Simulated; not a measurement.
**BaTeMo2O9: a single-point run**

Wanted: field gradients for BaTeMo2O9.

Method: DFT, PBE, plane-wave PAW, default files, scalar-relativistic.

1 further run of the same task is left out (it didn't finish).

## (1) The system as given

The structure is monoclinic, space group P2_1 (No. 4). The conventional cell has a = 5.535 Å, b = 7.456 Å, c = 8.834 Å, α = 90.00°, β = 90.90°, γ = 90.00°. Ba (site symmetry 1) is surrounded by 11 O at 2.74 to 3.22 Å. Te (site symmetry 1) is surrounded by 3 O at 1.87 to 1.95 Å. Around Mo (site symmetry 1) lie 6 O at 1.73 to 2.23 Å. Mo (site symmetry 1) is surrounded by 6 O at 1.72 to 2.20 Å. O (site symmetry 1) is surrounded by 1 Te at 1.93 Å and 2 Mo at 2.14 to 2.23 Å. Around O (site symmetry 1) lie 1 Te at 1.87 Å and 1 Mo at 2.15 Å. Around O (site symmetry 1) lie 1 Te at 1.95 Å and 2 Mo at 2.20 to 2.21 Å. Around O (site symmetry 1) lie 1 Mo at 1.82 Å. Only part of the 13 independent sites is listed.

Coordinates:

```
Ba Te Mo O
1.0
     5.53460    0.00000    0.00000
     0.00000    7.45620    0.00000
    -0.13830    0.00000    8.83312
Ba Te Mo O
2 2 4 18
Direct
  0.27776 0.74450 0.06721
  0.72224 0.24450 0.93279
  0.61819 0.51462 0.42583
  0.38181 0.01462 0.57417
  0.22569 0.27524 0.22768
  0.77431 0.77524 0.77232
  0.79217 0.95108 0.32593
  0.20783 0.45108 0.67407
  0.28990 0.43130 0.43920
  0.71010 0.93130 0.56080
  0.53950 0.73180 0.33260
  0.46050 0.23180 0.66740
  0.54720 0.59460 0.63090
  0.45280 0.09460 0.36910
  0.50380 0.39520 0.18950
  0.49620 0.89520 0.81050
  0.01520 0.43160 0.16440
  0.98480 0.93160 0.83560
  0.22270 0.11820 0.08200
  0.77730 0.61820 0.91800
  0.97160 0.15310 0.35960
  0.02840 0.65310 0.64040
  0.01940 0.79370 0.33340
  0.98060 0.29370 0.66660
  0.72030 0.96510 0.13370
  0.27970 0.46510 0.86630
```

## (2) The calculation

input.yaml

```yaml
crystal:
  lattice:
    - [5.5346, 0.0, 0.0]
    - [0.0, 7.4562, 0.0]
    - [-0.1382990818, 0.0, 8.8331174001]
  atoms:
    - { symbol: Ba, position: [0.27776, 0.7445, 0.067206] }
    - { symbol: Ba, position: [0.72224, 0.2445, 0.932794] }
    - { symbol: Te, position: [0.61819, 0.51462, 0.425833] }
    - { symbol: Te, position: [0.38181, 0.01462, 0.574167] }
    - { symbol: Mo, position: [0.22569, 0.27524, 0.22768] }
    - { symbol: Mo, position: [0.77431, 0.77524, 0.77232] }
    - { symbol: Mo, position: [0.79217, 0.95108, 0.32593] }
    - { symbol: Mo, position: [0.20783, 0.45108, 0.67407] }
    - { symbol: O, position: [0.2899, 0.4313, 0.4392] }
    - { symbol: O, position: [0.7101, 0.9313, 0.5608] }
    - { symbol: O, position: [0.5395, 0.7318, 0.3326] }
    - { symbol: O, position: [0.4605, 0.2318, 0.6674] }
    - { symbol: O, position: [0.5472, 0.5946, 0.6309] }
    - { symbol: O, position: [0.4528, 0.0946, 0.3691] }
    - { symbol: O, position: [0.5038, 0.3952, 0.1895] }
    - { symbol: O, position: [0.4962, 0.8952, 0.8105] }
    - { symbol: O, position: [0.0152, 0.4316, 0.1644] }
    - { symbol: O, position: [0.9848, 0.9316, 0.8356] }
    - { symbol: O, position: [0.2227, 0.1182, 0.082] }
    - { symbol: O, position: [0.7773, 0.6182, 0.918] }
    - { symbol: O, position: [0.9716, 0.1531, 0.3596] }
    - { symbol: O, position: [0.0284, 0.6531, 0.6404] }
    - { symbol: O, position: [0.0194, 0.7937, 0.3334] }
    - { symbol: O, position: [0.9806, 0.2937, 0.6666] }
    - { symbol: O, position: [0.7203, 0.9651, 0.1337] }
    - { symbol: O, position: [0.2797, 0.4651, 0.8663] }
kpoints:
  mp_grid: { grid: [4, 3, 3] }
scf:
  occupations: { method: methfessel_paxton, width: 1.0 }
  max_iter: 80
hamiltonian:
  xc: pbe
  pseudopotentials: { kind: paw }
output:
  forces: true
  stress: true
  populations: true
  efg:
    quadrupole_moments_barn: { Ba: 0.236, Mo: -0.022, O: -0.02558 }
    contact_densities: true
```

Launch:

```
> dft run input.yaml --threads 1 --pin off --max-ram 3072MiB --backend cpu --events-out ev --progress --plain --runs-dir out
```

Q: Will this input give a usable result? If not, why, and what should change?

The run converged and reported no error, with warnings (gradients without spin orbit). That alone doesn't make the input a sound one.

Look at the input: scf.occupations.method is methfessel_paxton; scf.occupations.width is 1.0. A smearing this wide moves electrons out of filled levels into empty ones.

Run again and compare: set scf.occupations.method to fermi_dirac and scf.occupations.width to 0.02.

Of two timed runs behind this (inputs of 26 atoms), the shorter needed 2.2 min of wall time and the longer 2.4 min, on one thread of Arm Neoverse V2. The hosts were shared with other jobs. The program was a development build.
